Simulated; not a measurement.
Input and command of a calculation (plane waves; scalar-relativistic PAW potentials unless the input names others):

```yaml
crystal:
  lattice:
    - [3.493953425, 0.0, 0.0]
    - [-1.7469767125, 3.0258524257, 0.0]
    - [0.0, 0.0, 4.1940413848]
  atoms:
    - { symbol: Mg, position: [0.6666666667, 0.3333333333, 0.75] }
    - { symbol: Mg, position: [0.3333333333, 0.6666666667, 0.25] }
    - { symbol: O, position: [0.6666666667, 0.3333333333, 0.25] }
    - { symbol: O, position: [0.3333333333, 0.6666666667, 0.75] }
basis:
  ecutwfc: 420
kpoints:
  mp_grid: { grid: [6, 6, 6] }
hamiltonian:
  xc: pbesol
scf:
  occupations: { method: fixed }
  convergence: { dr2_threshold: 1.0e-16 }
  max_iter: 60
output:
  forces: true
  eigenvalues: true
  stress: true
```

```bash
dft run input.yaml --threads 1 --pin off --max-ram 3072MiB --backend cpu --events-out ev --progress --plain --runs-dir out
```

Abridged log:
```
Pseudopotentials: kind: paw
Pseudopotential: Mg, paw, valence charge 10, recommended cutoff 420 eV (normal)
Pseudopotential: O, paw, valence charge 6, recommended cutoff 420 eV (normal)
Functional definition: PBEsol
Crystal: 4 atoms, lattice volume = 44.340 Å³
Basis set: ecut = 420 eV, 837 PW (Γ), exchange–correlation on 48×48×60 points (8 copies of the dense FFT grid, shifted against one another)
Bands: 20, of which v1, the nominal top of the filled ones, is band 16 counted from 1 (15 counted from 0)
Symmetry: 24 space group operations
Space group: P63/mmc (ITA 194), of the structure as read, at distance tolerance 3.5e-5 Å
k-points: 28 of 216
Initial density: superposition of atomic densities (neutral atoms: chi_scale 0, normalization atom), corrected by the library's trained network
Initial wavefunctions: pseudopotential atomic-orbital guess
Functional: x = pbesol(κ = 0.804, μ = 0.12345679), c = pbesol(β = 0.046)
SCF iter   1: F=—  HF=-4951.501212 eV  |F-HF|=—  |Δ(HF+E_count)|=         —  Δρ=1.37e-2  dr2=6.75e-2  ethr=1.77e-3  ⟨swp⟩=4.7  Hψ=2307  notcnv=0  defer=55
SCF iter   2: F=—  HF=-4951.481935 eV  |F-HF|=—  |Δ(HF+E_count)|=   1.93e-2  Δρ=2.39e-3  dr2=8.47e-4  ethr=2.11e-4  ⟨swp⟩=2.0  Hψ=987  notcnv=0  defer=56
SCF iter   3: F=—  HF=-4951.481742 eV  |F-HF|=—  |Δ(HF+E_count)|=   1.93e-4  Δρ=9.05e-4  dr2=2.11e-4  ethr=2.65e-6  ⟨swp⟩=3.0  Hψ=1064  notcnv=0  defer=56
SCF iter   4: F=—  HF=-4951.481767 eV  |F-HF|=—  |Δ(HF+E_count)|=   2.50e-5  Δρ=2.40e-4  dr2=1.99e-5  ethr=6.60e-7  ⟨swp⟩=2.0  Hψ=1003  notcnv=0  defer=28
SCF iter   5: F=—  HF=-4951.482101 eV  |F-HF|=—  |Δ(HF+E_count)|=   3.34e-4  Δρ=3.04e-5  dr2=4.32e-7  ethr=6.22e-8  ⟨swp⟩=2.1  Hψ=773  notcnv=0
SCF iter   6: F=—  HF=-4951.482104 eV  |F-HF|=—  |Δ(HF+E_count)|=   3.00e-6  Δρ=4.50e-6  dr2=1.39e-8  ethr=1.35e-9  ⟨swp⟩=2.0  Hψ=728  notcnv=0
SCF iter   7: F=—  HF=-4951.482104 eV  |F-HF|=—  |Δ(HF+E_count)|=   9.84e-9  Δρ=9.65e-7  dr2=4.95e-10  ethr=4.34e-11  ⟨swp⟩=2.0  Hψ=718  notcnv=0
SCF iter   8: F=—  HF=-4951.482104 eV  |F-HF|=—  |Δ(HF+E_count)|=  2.66e-10  Δρ=1.63e-7  dr2=4.55e-12  ethr=1.55e-12  ⟨swp⟩=2.7  Hψ=1003  notcnv=0
SCF iter   9: F=—  HF=-4951.482104 eV  |F-HF|=—  |Δ(HF+E_count)|=  5.46e-12  Δρ=1.19e-8  dr2=3.48e-14  ethr=1.42e-14 (applied; sched 1.00e-12)  ⟨swp⟩=2.0  Hψ=1008  notcnv=0
SCF iter  10: F=—  HF=-4951.482104 eV  |F-HF|=—  |Δ(HF+E_count)|=    0.00e0  Δρ=1.68e-9  dr2=6.04e-16  ethr=1.09e-16 (applied; sched 1.00e-12)  ⟨swp⟩=2.1  Hψ=889  notcnv=0
SCF iter  11: F=-4951.482104 eV  HF=-4951.482104 eV  |F-HF|=1.82e-12  |Δ(HF+E_count)|=  1.82e-12  Δρ=4.38e-10  dr2=5.40e-17  ethr=1.00e-12  ⟨swp⟩=4.1  Hψ=1700  notcnv=0
SCF 1 converged in 11 iterations: F = -4951.482104 eV  dr2 = 5.40e-17
SCF converged after 11 iterations
Free energy (F): -4951.482104 eV
Harris-Foulkes:  -4951.482104 eV  (|F-HF|=1.82e-12)
Internal energy: -4951.482104 eV  (E = F + TS)
E sigma→0 (E₀):  -4951.482104 eV
Fermi energy:    6.000012 eV
--- Forces (eV/Å), atoms counted from 1 ---
  atom   1  Mg     0.00000000     0.00000000     0.00000000
  atom   2  Mg     0.00000000     0.00000000     0.00000000
  atom   3  O      0.00000000     0.00000000     0.00000000
  atom   4  O      0.00000000     0.00000000     0.00000000
--- Stress (GPa, compression-positive) ---
        0.002450       0.000000       0.000000
        0.000000       0.002450       0.000000
        0.000000       0.000000       0.004536
  P = ⅓ Tr σ = 0.0031 GPa (0.031 kbar)
```

One setting here is needlessly strict: a threshold far tighter than needed (scf.convergence.dr2_threshold: not typed → 1e-16). It leaves the result as it was and can only cost iterations: the run converged in 11 SCF iterations with an energy at zero smearing within 0.01 meV/atom of the reference's, pressure 0.00 GPa, largest force 0.000 eV/Å, gap on the mesh 3.27 eV. A reference run on usual settings, whose relaxation ended at this geometry, converged, and the end of its own relaxation has pressure 0.00 GPa, largest force 0.000 eV/Å, gap on the mesh 3.27 eV.

The run took 2.3 s on 1 thread of Arm Neoverse V1, on a shared host, peak memory 0.27 GiB.